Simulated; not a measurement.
# CsCdCl₃ (Pm-3m), an elastic constant from a strain scan

The calculation used DFT PBEsol, scalar-relativistic, plane waves, PAW. The runs took a 420 eV cutoff, a Γ-centred 6×6×6 mesh and Gaussian smearing (0.05 eV). No spin polarisation. Energies are free energies at this smearing, counted from the undisturbed cell; pressure is positive in compression.

Zero of the scan (as given, not relaxed at this level; it stands at 0.1 GPa, and it needn't be the usual structure):

```yaml
crystal:
  lattice:
    - [5.20000, 0.00000, 0.00000]
    - [0.00000, 5.20000, 0.00000]
    - [0.00000, 0.00000, 5.20000]
  atoms:
    - { symbol: Cs, position: [0.00000, 0.00000, 0.00000] }
    - { symbol: Cd, position: [0.50000, 0.50000, 0.50000] }
    - { symbol: Cl, position: [0.00000, 0.50000, 0.50000] }
    - { symbol: Cl, position: [0.50000, 0.00000, 0.50000] }
    - { symbol: Cl, position: [0.50000, 0.50000, 0.00000] }
```

The cell is strained by ε times the Voigt pattern (1, -1, 0, 0, 0, 0) (xx, yy, zz, yz, xz, xy; engineering shear) with fractional coordinates fixed. The cell holds 5 atoms in V0 = 140.61 Å³. The stress column is τ = (1/V0) dE/dε, got from the stress tensor σ (compression positive) at each point as −det(1 + εP) σ : P(1 + εP)⁻¹, with P the pattern as a tensor.

```
      ε  ΔE (meV/atom)  τ (GPa)
-0.0175          2.319   -1.515
-0.0150          1.702   -1.296
-0.0125          1.181   -1.078
-0.0100          0.756   -0.861
-0.0075          0.425   -0.645
-0.0050          0.189   -0.430
 0.0000          0.000    0.000
 0.0050          0.189    0.430
 0.0075          0.425    0.645
 0.0100          0.756    0.861
 0.0125          1.181    1.078
 0.0150          1.702    1.296
 0.0175          2.319    1.515
 0.0200              ?        ?
```

Q: Which combination of elastic constants does this scan measure, and how large is it?

A: For small ε, τ = τ0 + Kε with K = pᵀCp, which for this pattern is 2(C11 − C12) in the cubic axes. The parabola through τ at ε = -0.0050, 0 and 0.0050 has slope K = 86 GPa at zero. The energies per cell, E = NΔE, of the same two points give K = 2[E(ε₊)/ε₊ − E(ε₋)/ε₋]/[(ε₊ − ε₋)V0] = 86 GPa, in agreement.

Q: Predict the withheld row at ε = 0.0200 from the harmonic law, and compare.

A: ΔE = V0(τ0 ε + Kε²/2)/N = 3.018 meV/atom and τ = 1.72 GPa. The calculation gives 3.032 meV/atom and 1.74 GPa, a miss of 0.5 % of the harmonic energy, so the harmonic law still holds here.

Symmetry holds off the tilts and polar distortions that many cubic perovskites undergo.

Time and hardware: 8 of the runs behind this (PBEsol single point; inputs of 5 atoms) took 5.4 to 16 s of wall time each (median 15 s), on one thread (processor not recorded). The program was a development build.
